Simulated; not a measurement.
## AgCl: the change of largest V_zz and pressure with volume scale

All results are calculated. Periodic Kohn-Sham DFT of a crystal at fixed atoms, scaled to volume_scale times the given cell; pressure positive in compression, energy less spherical unpolarised free atoms, largest_vzz the field gradient of largest size among the nuclei.

The cell before it is scaled or strained (space group Cmcm, No. 63):
```
CELL_PARAMETERS angstrom
1.87090 -5.55660 0.00000
1.87090 5.55660 0.00000
0.00000 0.00000 3.92400
ATOMIC_POSITIONS crystal
Ag 0.39656 0.60344 0.75000
Ag 0.60344 0.39656 0.25000
Cl 0.86545 0.13455 0.25000
Cl 0.13455 0.86545 0.75000
```

Settings of every row: method all-electron PAW; functional PBE; relativity scalar; k mesh 9x9x8; filling fermi-dirac; smearing width 0.03 eV; nucleus gaussian.

Atom start moment: 0 on all atoms.

Limits: field gradient without spin-orbit coupling on heavy atoms; the cell comes from a prototype or a list of computed structures and needn't be the stable phase.

| row | volume scale | V (Å³/atom) | largest V_zz (1e21 V/m^2) | pressure (GPa) |
| --- | --- | --- | --- | --- |
| 1 | 0.94 | 19.173 | -5.511 | 5.722 |
| 2 | 0.96 | 19.581 | -5.507 | 4.216 |
| 3 | 0.98 | 19.989 | ? | ? |
| 4 | 0.99 | 20.193 | -5.5 | 2.273 |
| 5 | 1.01 | 20.601 | -5.494 | 1.163 |
| 6 | 1.02 | 20.805 | -5.491 | 0.656 |
| 7 | 1.04 | 21.213 | -5.484 | -0.268 |
| 8 | 1.06 | 21.62 | -5.476 | -1.085 |

Question: what largest V_zz and pressure should row 3 give?

Worked fit of largest V_zz. Take t = volume scale − 1. The shown rows have t = -0.06, -0.04, -0.01, 0.01, 0.02, 0.04, 0.06. Least squares give largest V_zz = −5.4971 + 0.29 × t + 1.01 × t² 1e21 V/m^2; a straight line predicts inner rows, each left out in turn, worse (root mean square 0.0013 against 0.00015 1e21 V/m^2). All shown rows lie on it to the printed digit. The withheld row has t = -0.02, so the fit gives −5.4971 + 0.29 × (-0.02) + 1.01 × (-0.02)² = -5.502 1e21 V/m^2.

The calculation gave -5.503 1e21 V/m^2. The fit lies 0.001 1e21 V/m^2 (2.9 % of the column's range) above it, one unit of the last digit.

Worked fit of pressure. Take u = (V_r/V)^(2/3) − 1 with V_r = 20.601 Å³ an atom, which is twice the finite (Eulerian) strain; such expansions in the strain, on which the Birch-Murnaghan equation of state is built, carry the rest volume and the bulk modulus. The shown rows have u = 0.04906, 0.03443, 0.01343, 0, -0.00655, -0.01933, -0.03167. Least squares give pressure = 1.1629 + 79.095 × u + 266.66 × u² + 315.9 × u³ GPa; a parabola predicts inner rows, each left out in turn, worse (root mean square 0.0058 against 0.0014 GPa). The rows lie off it by 0.000, 0.001, -0.001, 0.000, 0.000, 0.001, 0.000. The pressure vanishes at u = -0.0155, or V = 21.09 Å³ an atom, and there the bulk modulus at fixed shape and fractions is B = −V dP/dV = (2/3)(1 + u) dP/du = 46.6 GPa. Letting shape and atoms relax would as a rule lower it, by much in layered, chain or molecular crystals. The withheld row has u = 0.02031, so the fit gives 1.1629 + 79.095 × (0.02031) + 266.66 × (0.02031)² + 315.9 × (0.02031)³ = 2.882 GPa.

The calculation gave 2.881 GPa. The fit lies 0.001 GPa (0.015 % of the column's range) above it, one unit of the last digit.

Time and hardware: 8 timed runs behind this (inputs of 4 atoms) needed 26 to 44 s of wall time each (median 29 s), on one thread of Intel Xeon Platinum 8375C (Ice Lake) or Intel Xeon Platinum 8488C (Sapphire Rapids). Launch command: `dft run input.yaml --threads 1 --pin off --max-ram 6144MiB --backend cpu --events-out ev --progress --plain --runs-dir out`. The hosts were shared with other jobs. The program was a development build.
